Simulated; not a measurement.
**SiC: P on a Si site**

These are results of DFT PBE, scalar-relativistic, plane waves, PAW, not measurements. Settings: 420 eV cutoff, 2×2×2 k-mesh, Gaussian smearing of 0.01 eV, collinear spin in charge 0 alone.

Host crystal, relaxed:

```yaml
crystal:
  lattice:
    - [3.09412, 0.00000, 0.00000]
    - [-1.54706, 2.67959, 0.00000]
    - [0.00000, 0.00000, 10.12934]
  atoms:
    - { symbol: Si, position: [0.66667, 0.33333, 0.93784] }
    - { symbol: Si, position: [0.33333, 0.66667, 0.43784] }
    - { symbol: Si, position: [0.00000, 0.00000, 0.68790] }
    - { symbol: Si, position: [0.00000, 0.00000, 0.18790] }
    - { symbol: C, position: [0.66667, 0.33333, 0.74981] }
    - { symbol: C, position: [0.33333, 0.66667, 0.24981] }
    - { symbol: C, position: [0.00000, 0.00000, 0.50045] }
    - { symbol: C, position: [0.00000, 0.00000, 0.00045] }
```

Supercell of 32 atoms, rows in host cell vectors: 0 -2 0; -2 0 0; 0 0 -1. Atoms relax at the host's cell from a start displaced at random by 0.06 Å near the defect, so other minima may exist. The cell is small, so energies carry finite-size errors of tenths of an eV. The host's Kohn–Sham gap is 2.22 eV. Atoms are taken from and returned to the elements' standard states. Charged cells are corrected for image charges with the computed static dielectric tensor (mean 10.6) and aligned with the host's potential at far atoms (alignment terms reach 0.03 eV). No band-filling term is added, and the Fermi level counts from the host's valence band top.

Starting moments were lost in some runs.

Defect: P on a Si site at (0.667, 0.333, 0.938) of the host cell.

(1) What is the formation energy of the neutral defect?

(2) Does the neutral defect carry a moment, and how do its surroundings relax?

(3) Charges +1, 0 were computed. Which is stable where in the gap?

## Answers

(1) 1.83 eV.

(2) It adds no moment. The nearest neighbours before are 3 C at 1.90 Å, 1 C at 1.91 Å; after relaxation the atoms near the site are 3 C at 1.84 Å, 1 C at 1.86 Å; the largest move is 0.08 Å.

(3) Among the charges computed the stable one is +1 at the valence band top, changing to 0 at 1.84 eV. In charge 0 the cell has partly filled bands: a level of the defect may be part filled, the carrier may sit in the host's bands, or levels may cross between the k points, so transitions that involve it are doubtful. Other sites of the defect weren't tried. Levels between neighbouring charges: (+1/0) 1.84 eV.

Cost: 3 runs of about 2.9 core-minutes in all, on Intel Xeon 6975P-C (Granite Rapids) (shared hosts).